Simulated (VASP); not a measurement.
The system is BP.

```
CELL_PARAMETERS angstrom
3.18832 0.00000 0.00000
-1.59416 2.76116 0.00000
0.00000 0.00000 5.29007
ATOMIC_POSITIONS crystal
P 0.33333 0.66667 0.37459
P 0.66667 0.33333 0.87459
B 0.33333 0.66667 0.00041
B 0.66667 0.33333 0.50041
```

Measurements of this composition are mostly on another form, of space group No. 216.

Program: VASP 6.6.1. Alike in all runs: task single point; level PBE0(alpha); potentials or basis VASP PAW PBE potentials, release 64 (P, B); no spin polarisation; cell as given; k mesh 5 × 5 × 3; cutoff (eV) 520; smearing fermi-dirac 0.05 eV; the mesh is coarse, so values aren't converged.

Q: Order these runs on this cell by their pressure, lowest first.
A. share of exact exchange 0.25
B. share of exact exchange 0.4
C. share of exact exchange 0.1

A: B (-3.3 GPa), A (-1.5 GPa), C (0.4 GPa).

Caveats: all runs use coarse meshes; the PAW data sets were made with another functional, which shifts forces and pressure a little.

Timing: 3 timed runs behind this (PBE0(alpha) single point; inputs of 4 atoms) needed 3.5 to 4.4 min of wall time each, on one MPI rank of Intel Xeon Platinum 8375C (Ice Lake). Launch command: `mpirun -np 1 vasp_std > vasp.out`. The hosts were shared with other jobs, which can slow a run.
